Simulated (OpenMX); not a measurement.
MgSe under changes of volume

One of the cells (26.693 Å³/atom); the others are scaled copies at fixed shape and fractional positions:

```
CELL_PARAMETERS angstrom
0.00000 2.98859 2.98859
2.98859 0.00000 2.98859
2.98859 2.98859 0.00000
ATOMIC_POSITIONS crystal
Se 0.75000 0.75000 0.75000
Mg 0.00000 0.00000 0.00000
```

The cell comes from a database or a generator and needn't be the stable form of this composition.

* Program: OpenMX 3.8.5
* Functional: PBE
* Potentials or basis: OpenMX 2013 PBE set, Se7.0-s3p2d2, Mg7.0-s3p2d1, fixed grid of 45 × 45 × 45 points
* k mesh: 9 × 9 × 9
* Occupations: fermi-dirac, width 0.05 eV
* Spin: no spin polarisation

```tsv
volume (Å³/atom)	energy over the lowest point (meV/atom)	gap on the mesh (eV)
24.600	?	?
25.123	29.32	3.13
25.646	16.82	3.01
26.693	2.51	2.79
27.216	0.00	2.68
27.740	0.32	2.57
```

Problem. What does the run at 24.600 Å³/atom give?

Solution. Energy over the lowest point 45.97 meV/atom; gap on the mesh 3.25 eV.

Worked out: A Birch-Murnaghan fit of order 3 (a polynomial in V^(-2/3)) to the other rows has its minimum at 27.42 Å³/atom with B0 = V·E''(V) = 43 GPa and B' = 3.9. It gives 45.83 meV/atom at 24.600 Å³/atom, against the run's 45.97. A straight line through the other rows of the gap, of slope -5.62 eV per unit of ln V (its deformation potential), extrapolates to 3.25 eV, against the run's 3.25.

Energies are extrapolated to zero smearing.

Caveats: the basis of atomic orbitals isn't converged, which shifts pressures, moduli and gaps; an odd mesh through Γ misses points on the zone boundary, where band edges often lie (some runs).

Spin-orbit coupling on Se is left out.

Time and hardware: 6 timed runs behind this (PBE single point; inputs of 2 atoms) took 75 to 93 s of wall time each (median 89 s), on one thread of Arm Neoverse N1. Launch command: `openmx MgSe.dat -nt 1 > MgSe.std`. The hosts were shared, so the times are rough.
